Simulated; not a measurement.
# A point defect in ZnS

Method: DFT PBE, scalar-relativistic, plane waves, PAW. (420 eV cutoff, 2×2×2 k-mesh, shifted by half a step, Gaussian smearing of 0.01 eV, collinear spin in charge 0, +2 alone)

Host crystal, relaxed:

```
CELL_PARAMETERS angstrom
0.00000 2.72115 2.72115
2.72115 0.00000 2.72115
2.72115 2.72115 0.00000
ATOMIC_POSITIONS crystal
Zn 0.00000 0.00000 0.00000
S 0.25000 0.25000 0.25000
```

Supercell of 32 atoms, rows in host cell vectors: 1 1 1; 1 1 -3; -3 1 1. Atoms relax at the host's cell from a start displaced at random by 0.06 Å near the defect, so other minima may exist. The cell is small, so energies carry finite-size errors of tenths of an eV. The host's Kohn–Sham gap is 2.02 eV. Atoms are taken from and returned to the elements' standard states. Charged cells are corrected for image charges with the computed static dielectric tensor (mean 9.4) and aligned with the host's potential at far atoms (alignment terms reach 0.11 eV; the program doubts the alignment in some charges, where it is up to 0.11 eV). No band-filling term is added, and the Fermi level counts from the host's valence band top.

The defect is an interstitial at (0.500, 0.500, 0.500) of the host cell.

```tsv
charge	E_f at the valence band top (eV)	over the neutral state (eV)	moment (μB)	largest move (Å)	atoms near the site
+3	1.71	-2.61	0.00	2.80	2 S at 1.98 Å, 2 S at 2.01 Å, 1 Zn at 2.90 Å
+2	3.50	-0.82	1.00	2.22	1 S at 1.66 Å, 1 Zn at 2.00 Å
+1	2.80	-1.52	0.00	2.22	1 S at 1.67 Å, 1 Zn at 1.98 Å
0	4.32	0.00	1.00	2.05	1 S at 1.73 Å, 1 Zn at 2.03 Å, 1 Zn at 2.11 Å
```

Among the charges computed the stable one is +3 at the valence band top, changing to +1 at 0.55 eV, changing to 0 at 1.52 eV. In charge +2 the extra carrier would gain by moving to a band edge of the host, so it isn't bound in the gap. Other sites of the defect weren't tried.

Q: Which element is it? Judge by the nearest distance in charge 0 and covalent radii.
A. Ti
B. Cd
C. I
D. B
E. Ag

A: D. The nearest neighbour is S at 1.73 Å, and the summed covalent radii with S are 2.50 Å for Ag, 1.89 Å for B, 2.49 Å for Cd, 2.44 Å for I, 2.65 Å for Ti, so B fits best. Bonds can miss such sums by a tenth of an ångström or more.

Time and hardware: 8 of the runs behind this (inputs of 2 to 33 atoms) took 0.82 s to 20 min of wall time each (median 1.9 min), on 1 to 10 threads of various Arm Neoverse and Intel Xeon processors (where recorded). For example: PBE single point (32 atoms), 16 s on 4 threads; PBE relaxation (4 runs, 33 atoms), 3.4 to 20 min each on 4 threads. Launch command of the longest: `dft run input.yaml --threads 4 --pin off --max-ram 10240MiB --backend cpu --events-out ev --progress --plain --runs-dir out`. Each time covers all that its run computed. Some machines were shared with other jobs. The program was a development build.
